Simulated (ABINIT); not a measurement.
# TaN (Fm-3m) in ABINIT: notebook

The runs below take TaN through equation of state, band structure, with LDA, PBE.

All numbers are computed with ABINIT 10.8.3 (patched build); they aren't measurements. Logs are shortened: lines on timing, memory, paths and dates and some standing lists are left out, and cuts for length are marked. The log counts tension as positive stress, the text compression.

## Step 1: The structure

It takes space group Fm-3m (No. 225, cubic). Conventional cell: a = 4.423 Å, b = 4.423 Å, c = 4.423 Å, α = 90.00°, β = 90.00°, γ = 90.00°. Ta (site symmetry m-3m) has 6 N at 2.21 Å as nearest neighbours. N (site symmetry m-3m) has 6 Ta at 2.21 Å as nearest neighbours.

The cell comes from a database or a generator and needn't be the stable form of this composition.

## Step 2: Equation of state, LDA

The input, run.abi:

```
ndtset 7
getwfk -1
scalecart1 3*0.9795861087
scalecart2 3*0.9864848297
scalecart3 3*0.9932883884
scalecart4 3*1.0000000000
scalecart5 3*1.0066227096
scalecart6 3*1.0131594038
scalecart7 3*1.0196128224

pp_dirpath "./"
pseudos "Ta.LDA_PW-JTH.xml, N.LDA_PW-JTH.xml"

acell 3.1272829774 3.1272829774 3.1272829774 Angstrom
rprim
     0.0000000000     0.7071067812     0.7071067812
     0.7071067812     0.0000000000     0.7071067812
     0.7071067812     0.7071067812     0.0000000000
ntypat 2
znucl 73 7
natom 2
typat 1 2
xred
     0.5000000000     0.5000000000     0.5000000000
     0.0000000000     0.0000000000     0.0000000000

ecut 25.0
pawecutdg 47.0

kptopt 1
ngkpt 10 10 10
nshiftk 1
shiftk 0.0 0.0 0.0

ixc 7

nband 13
occopt 3
tsmear 0.00183747

nstep 100
tolvrs 1.0e-9

iomode 3
prtwf 1
prtden 0
prteig 0
prtebands 0
```

Potentials or basis: JTH PAW LDA v2.0.

On the command line:

```bash
$ abinit run.abi > log 2>&1
```

run.abo:

```text
.Version 10.8.3 of ABINIT
 DATASET    1 : space group Fm -3 m (#225); Bravais cF (face-center cubic)
================================================================================
 Values of the parameters that define the memory need for DATASET  1.
     intxc =       0    ionmov =       0      iscf =      17    lmnmax =      18
     lnmax =       6     mgfft =      30  mpssoang =       3    mqgrid =    3001
     natom =       2  nloc_mem =       2    nspden =       1   nspinor =       1
    nsppol =       1      nsym =      48    n1xccc =       1    ntypat =       2
    occopt =       3   xclevel =       1
       mpw =         845          nfft =       27000          nkpt =          47
 PAW method is used; the additional fine FFT grid is defined by:
   mgfftf=        36    nfftf =     46656
================================================================================
================================================================================
[... 71 lines left out ...]
 DATASET    7 : space group Fm -3 m (#225); Bravais cF (face-center cubic)
================================================================================
 Values of the parameters that define the memory need for DATASET  7.
     intxc =       0    ionmov =       0      iscf =      17    lmnmax =      18
     lnmax =       6     mgfft =      30  mpssoang =       3    mqgrid =    3001
     natom =       2  nloc_mem =       2    nspden =       1   nspinor =       1
    nsppol =       1      nsym =      48    n1xccc =       1    ntypat =       2
    occopt =       3   xclevel =       1
       mpw =         938          nfft =       27000          nkpt =          47
 PAW method is used; the additional fine FFT grid is defined by:
   mgfftf=        40    nfftf =     64000
================================================================================
================================================================================

--------------------------------------------------------------------------------
------------- Echo of variables that govern the present computation ------------
--------------------------------------------------------------------------------
 -outvars: echo values of preprocessed input variables --------
            acell      5.9097083455E+00  5.9097083455E+00  5.9097083455E+00 Bohr
              amu      1.80947900E+02  1.40067400E+01
             ecut      2.50000000E+01 Hartree
           getwfk          -1
              ixc           7
           jdtset        1    2    3    4    5    6    7
         kptrlatt       10    0    0      0   10    0      0    0   10
          kptrlen1     5.78906820E+01
          kptrlen2     5.82983763E+01
          kptrlen3     5.87004468E+01
          kptrlen4     5.90970835E+01
          kptrlen5     5.94884663E+01
          kptrlen6     5.98747658E+01
          kptrlen7     6.02561441E+01
            natom           2
            nband          13
           ndtset           7
            ngfft          30      30      30
          ngfftdg1         36      36      36
          ngfftdg2         36      36      36
          ngfftdg3         40      40      40
          ngfftdg4         40      40      40
          ngfftdg5         40      40      40
          ngfftdg6         40      40      40
          ngfftdg7         40      40      40
             nkpt          47
            nstep         100
             nsym          48
           ntypat           2
           occopt           3
        pawecutdg      4.70000000E+01 Hartree
           prtden           0
        prtebands           0
           prteig           0
            rprim1     0.0000000000E+00  6.9267198023E-01  6.9267198023E-01
                       6.9267198023E-01  0.0000000000E+00  6.9267198023E-01
                       6.9267198023E-01  6.9267198023E-01  0.0000000000E+00
            rprim2     0.0000000000E+00  6.9755011263E-01  6.9755011263E-01
                       6.9755011263E-01  0.0000000000E+00  6.9755011263E-01
                       6.9755011263E-01  6.9755011263E-01  0.0000000000E+00
            rprim3     0.0000000000E+00  7.0236095512E-01  7.0236095512E-01
                       7.0236095512E-01  0.0000000000E+00  7.0236095512E-01
                       7.0236095512E-01  7.0236095512E-01  0.0000000000E+00
            rprim4     0.0000000000E+00  7.0710678120E-01  7.0710678120E-01
                       7.0710678120E-01  0.0000000000E+00  7.0710678120E-01
                       7.0710678120E-01  7.0710678120E-01  0.0000000000E+00
            rprim5     0.0000000000E+00  7.1178974407E-01  7.1178974407E-01
                       7.1178974407E-01  0.0000000000E+00  7.1178974407E-01
                       7.1178974407E-01  7.1178974407E-01  0.0000000000E+00
            rprim6     0.0000000000E+00  7.1641188486E-01  7.1641188486E-01
                       7.1641188486E-01  0.0000000000E+00  7.1641188486E-01
                       7.1641188486E-01  7.1641188486E-01  0.0000000000E+00
            rprim7     0.0000000000E+00  7.2097514092E-01  7.2097514092E-01
                       7.2097514092E-01  0.0000000000E+00  7.2097514092E-01
                       7.2097514092E-01  7.2097514092E-01  0.0000000000E+00
          spgroup         225
           tolvrs      1.00000000E-09
           tsmear      1.83747000E-03 Hartree
            typat      1  2
           useylm           1
           xangst1     2.1661812927E+00  2.1661812927E+00  2.1661812927E+00
                       0.0000000000E+00  0.0000000000E+00  0.0000000000E+00
           xangst2     2.1814365931E+00  2.1814365931E+00  2.1814365931E+00
                       0.0000000000E+00  0.0000000000E+00  0.0000000000E+00
           xangst3     2.1964814590E+00  2.1964814590E+00  2.1964814590E+00
                       0.0000000000E+00  0.0000000000E+00  0.0000000000E+00
           xangst4     2.2113230001E+00  2.2113230001E+00  2.2113230001E+00
                       0.0000000000E+00  0.0000000000E+00  0.0000000000E+00
           xangst5     2.2259679501E+00  2.2259679501E+00  2.2259679501E+00
                       0.0000000000E+00  0.0000000000E+00  0.0000000000E+00
           xangst6     2.2404226923E+00  2.2404226923E+00  2.2404226923E+00
                       0.0000000000E+00  0.0000000000E+00  0.0000000000E+00
           xangst7     2.2546932853E+00  2.2546932853E+00  2.2546932853E+00
                       0.0000000000E+00  0.0000000000E+00  0.0000000000E+00
            xcart1     4.0934893823E+00  4.0934893823E+00  4.0934893823E+00
                       0.0000000000E+00  0.0000000000E+00  0.0000000000E+00
            xcart2     4.1223177220E+00  4.1223177220E+00  4.1223177220E+00
                       0.0000000000E+00  0.0000000000E+00  0.0000000000E+00
            xcart3     4.1507483981E+00  4.1507483981E+00  4.1507483981E+00
                       0.0000000000E+00  0.0000000000E+00  0.0000000000E+00
            xcart4     4.1787948460E+00  4.1787948460E+00  4.1787948460E+00
                       0.0000000000E+00  0.0000000000E+00  0.0000000000E+00
            xcart5     4.2064697908E+00  4.2064697908E+00  4.2064697908E+00
                       0.0000000000E+00  0.0000000000E+00  0.0000000000E+00
            xcart6     4.2337852948E+00  4.2337852948E+00  4.2337852948E+00
                       0.0000000000E+00  0.0000000000E+00  0.0000000000E+00
            xcart7     4.2607528072E+00  4.2607528072E+00  4.2607528072E+00
                       0.0000000000E+00  0.0000000000E+00  0.0000000000E+00
             xred      5.0000000000E-01  5.0000000000E-01  5.0000000000E-01
                       0.0000000000E+00  0.0000000000E+00  0.0000000000E+00
            znucl       73.00000    7.00000

================================================================================

 chkinp: Checking input parameters for consistency, jdtset=   1.

 chkinp: Checking input parameters for consistency, jdtset=   2.
[... 46 lines left out ...]
 getcut: wavevector=  0.0000  0.0000  0.0000  ngfft=  36  36  36
         ecut(hartree)=     47.000   => boxcut(ratio)=   2.01502

--- Pseudopotential description ------------------------------------------------
- pspini: atom type   1  psp file is ./Ta.LDA_PW-JTH.xml
 Pseudopotential format is: paw10
 basis_size (lnmax)=  6 (lmn_size= 18), orbitals=   0   0   1   1   2   2
 Spheres core radius: rc_sph= 2.41973345
 Shapefunction is SIN type: shapef(r)=[sin(pi*r/rshp)/(pi*r/rshp)]**2
 Radius for shape functions =  2.11065461
 Compensation charge density is not taken into account in XC energy/potential

- pspini: atom type   2  psp file is ./N.LDA_PW-JTH.xml
 Pseudopotential format is: paw10
 basis_size (lnmax)=  4 (lmn_size=  8), orbitals=   0   0   1   1
 Spheres core radius: rc_sph= 1.20497474
 Shapefunction is SIN type: shapef(r)=[sin(pi*r/rshp)/(pi*r/rshp)]**2
 Radius for shape functions =  1.00243812
 Compensation charge density is not taken into account in XC energy/potential

   1.41668857E+03                                ecore*ucvol(ha*bohr**3)
--------------------------------------------------------------------------------

================================================================================

--- !BeginCycle
iteration_state: {dtset: 1, }
solver: {iscf: 17, nstep: 100, nline: 4, wfoptalg: 10, }
tolerances: {tolvrs: 1.00E-09, }
...
[... 1293 lines left out ...]
-Cartesian components of stress tensor (GPa)         [Pressure= -3.3189E+01 GPa]
- sigma(1 1)=  3.31892604E+01  sigma(3 2)=  0.00000000E+00
- sigma(2 2)=  3.31892604E+01  sigma(3 1)=  0.00000000E+00
- sigma(3 3)=  3.31892604E+01  sigma(2 1)=  0.00000000E+00

== END DATASET(S) ==============================================================
================================================================================

 -outvars: echo values of variables after computation  --------
            acell      5.9097083455E+00  5.9097083455E+00  5.9097083455E+00 Bohr
           etotal1    -6.9365405831E+01
           etotal2    -6.9365341824E+01
           etotal3    -6.9364546072E+01
           etotal4    -6.9363087020E+01
           etotal5    -6.9361042004E+01
           etotal6    -6.9358476526E+01
           etotal7    -6.9355444051E+01
            fcart1    -0.0000000000E+00 -0.0000000000E+00 -0.0000000000E+00
                      -0.0000000000E+00 -0.0000000000E+00 -0.0000000000E+00
            fcart2    -0.0000000000E+00 -0.0000000000E+00 -0.0000000000E+00
                      -0.0000000000E+00 -0.0000000000E+00 -0.0000000000E+00
            fcart3    -0.0000000000E+00 -0.0000000000E+00 -0.0000000000E+00
                      -0.0000000000E+00 -0.0000000000E+00 -0.0000000000E+00
            fcart4    -0.0000000000E+00 -0.0000000000E+00 -0.0000000000E+00
                      -0.0000000000E+00 -0.0000000000E+00 -0.0000000000E+00
            fcart5    -0.0000000000E+00 -0.0000000000E+00 -0.0000000000E+00
                      -0.0000000000E+00 -0.0000000000E+00 -0.0000000000E+00
[... 38 lines left out ...]
                       0.0000000000E+00  0.0000000000E+00  0.0000000000E+00
           xangst1     2.1661812927E+00  2.1661812927E+00  2.1661812927E+00
                       0.0000000000E+00  0.0000000000E+00  0.0000000000E+00
           xangst2     2.1814365931E+00  2.1814365931E+00  2.1814365931E+00
                       0.0000000000E+00  0.0000000000E+00  0.0000000000E+00
           xangst3     2.1964814590E+00  2.1964814590E+00  2.1964814590E+00
                       0.0000000000E+00  0.0000000000E+00  0.0000000000E+00
           xangst4     2.2113230001E+00  2.2113230001E+00  2.2113230001E+00
                       0.0000000000E+00  0.0000000000E+00  0.0000000000E+00
           xangst5     2.2259679501E+00  2.2259679501E+00  2.2259679501E+00
                       0.0000000000E+00  0.0000000000E+00  0.0000000000E+00
           xangst6     2.2404226923E+00  2.2404226923E+00  2.2404226923E+00
                       0.0000000000E+00  0.0000000000E+00  0.0000000000E+00
           xangst7     2.2546932853E+00  2.2546932853E+00  2.2546932853E+00
                       0.0000000000E+00  0.0000000000E+00  0.0000000000E+00
             xred      5.0000000000E-01  5.0000000000E-01  5.0000000000E-01
                       0.0000000000E+00  0.0000000000E+00  0.0000000000E+00
 Calculation completed.
```

It took 2.8 min on 1 thread of Intel Xeon Platinum 8259CL at 2.50GHz (Skylake/Cascade Lake), shared host; peak memory 0.14 GiB.

What came out:

```yaml
Equilibrium_volume: 10.25 Å³/atom
Bulk_modulus: 377 GPa
Pressure_derivative_of_the_bulk_modulus: 4.5
```

Energy against volume, from the lowest point:
```tsv
volume (Å³/atom)	energy (meV/atom)
10.164	0.00
10.381	0.87
10.597	11.70
10.813	31.55
11.030	59.37
11.246	94.28
11.462	135.54
```

Caveat: the cutoff is too short for stress, so the log's stress isn't used; pressures at fixed basis lie under the slope of the energies. Spin-orbit coupling is left out, which matters for the levels of Ta.

## Step 3: Band structure, PBE

The input, run.abi:

```
ndtset 2

pp_dirpath "./"
pseudos "Ta.upf, N.upf"

acell 3*1.0 Angstrom
rprim
     0.0000000000     2.2113230000     2.2113230000
     2.2113230000     0.0000000000     2.2113230000
     2.2113230000     2.2113230000     0.0000000000
ntypat 2
znucl 73 7
natom 2
typat 1 2
xcart
     2.2113230000     2.2113230000     2.2113230000
     0.0000000000     0.0000000000     0.0000000000 Angstrom

ecut 42.0

ixc 11

occopt 3
tsmear 0.05 eV

nstep 100

iomode 3
prtwf 0
prteig 0
prtebands 0
enunit 1
prtden1 1

kptopt1 1
ngkpt1 10 10 10
nshiftk1 1
shiftk1 0.0 0.0 0.0
nband1 13
tolvrs1 1.0e-10

iscf2 -2
getden2 1
nband2 17
nbdbuf2 2
tolwfr2 1.0e-12
kptopt2 -9
ndivsm2 5
prteig2 1
prtvol2 -3
kptbounds2
     0.0000000000     0.0000000000     0.0000000000
     0.5000000000     0.0000000000     0.5000000000
     0.5000000000     0.2500000000     0.7500000000
     0.3750000000     0.3750000000     0.7500000000
     0.0000000000     0.0000000000     0.0000000000
     0.5000000000     0.5000000000     0.5000000000
     0.6250000000     0.2500000000     0.6250000000
     0.5000000000     0.2500000000     0.7500000000
     0.5000000000     0.5000000000     0.5000000000
     0.3750000000     0.3750000000     0.7500000000
```

Potentials or basis: PseudoDojo NC SR PBE v0.5 standard.

On the command line:

```bash
$ abinit run.abi > log 2>&1
```

It took 1.8 min on 1 thread of Intel Xeon Platinum 8259CL at 2.50GHz (Skylake/Cascade Lake), shared host; peak memory 0.11 GiB.

The run converged. Its results:

```yaml
Free_energy: -2055.5575 eV
Pressure: -1.6 GPa
Band_gap_on_the_k_mesh: none (metal or under the smearing width)
Valence_electrons_inside_the_program's_atomic_spheres: Ta 9.27; N 5.34
```

Levels at the corners of the path, in eV from the Fermi level:
```tsv
point	band 5	band 6	band 7	band 8	band 9	band 10	band 11	band 12	band 13	band 14
Γ	-18.72	-3.82	-3.82	-3.82	-2.07	-2.07	-2.07	0.06	0.06	1.34
X	-17.48	-6.64	-5.36	-4.64	-4.64	2.06	3.43	3.43	4.33	6.62
W	-16.85	-7.38	-6.74	-6.74	-0.21	-0.21	3.45	3.91	4.40	9.65
K	-16.90	-7.62	-6.78	-6.13	-2.21	2.38	2.47	4.40	4.89	8.15
Γ	-18.72	-3.82	-3.82	-3.82	-2.07	-2.07	-2.07	0.06	0.06	1.34
L	-15.81	-10.26	-7.48	-7.48	1.83	1.83	1.91	3.71	7.32	7.32
U	-16.90	-7.62	-6.78	-6.13	-2.21	2.38	2.47	4.40	4.89	8.15
W	-16.85	-7.38	-6.74	-6.74	-0.21	-0.21	3.45	3.91	4.40	9.65
L	-15.81	-10.26	-7.48	-7.48	1.83	1.83	1.91	3.71	7.32	7.32
K	-16.90	-7.62	-6.78	-6.13	-2.21	2.38	2.47	4.40	4.89	8.15
```

Caveat: spin-orbit coupling is left out, which moves the levels of the heavy elements.
